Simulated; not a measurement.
SrMg3 under changes of volume

One of the cells (30.172 Å³/atom); the others are scaled copies at fixed shape and fractional positions:

```
Sr Mg
1.0
     3.56868    0.00000    0.00000
    -1.78434    3.09057    0.00000
     0.00000    0.00000   10.94239
Sr Mg
1 3
Cartesian
  1.7843 1.0302 5.4712
  0.0000 0.0000 8.4456
  0.0000 0.0000 2.4968
  1.7843 1.0302 0.0000
```

The cell comes from a database or a generator and needn't be the stable form of this composition.

- Program: an electronic-structure code
- Functional: PBE
- Potentials or basis: built-in PAW
- Cutoff: 420 eV (not typed: the program's choice for these potentials)
- k mesh: 9 × 9 × 3
- Occupations: fermi-dirac, width 0.05 eV
- Spin: no spin polarisation

| volume (Å³/atom) | energy over the lowest point (meV/atom) | pressure (GPa) | largest force (eV/Å) |
| --- | --- | --- | --- |
| 28.361 | 8.10 | 1.4 | 0.074 |
| 28.965 | 3.60 | 0.9 | 0.072 |
| 29.568 | 0.95 | 0.5 | 0.069 |
| 30.172 | 0.00 | 0.0 | 0.067 |
| 30.775 | 0.62 | -0.4 | 0.064 |
| 31.378 | 2.67 | -0.7 | 0.062 |
| 31.982 | ? | ? | ? |

What does the run at 31.982 Å³/atom give?

Energy over the lowest point 6.04 meV/atom; pressure -1.0 GPa; largest force 0.061 eV/Å.

Worked out: A Birch-Murnaghan fit of order 3 (a polynomial in V^(-2/3)) to the other rows has its minimum at 30.23 Å³/atom with B0 = V·E''(V) = 21 GPa and B' = 3.2 at fixed shape and positions, which overstates the stiffness. It gives 6.05 meV/atom at 31.982 Å³/atom, against the run's 6.04, and -dE/dV = -1.1 GPa, against -1.0.

Energies are extrapolated to zero smearing.

Cost: 7 timed runs behind this (PBE single point; inputs of 4 atoms) took 5 to 7.8 s of wall time each (median 5.6 s), on 2 threads of Intel Xeon at 2.5 GHz (Skylake/Cascade Lake). Launch command: `dft run input.yaml --threads 2 --pin off --max-ram 5120MiB --backend cpu --events-out ev --progress --plain --runs-dir out`. The hosts were shared with other jobs. The program was a development build.
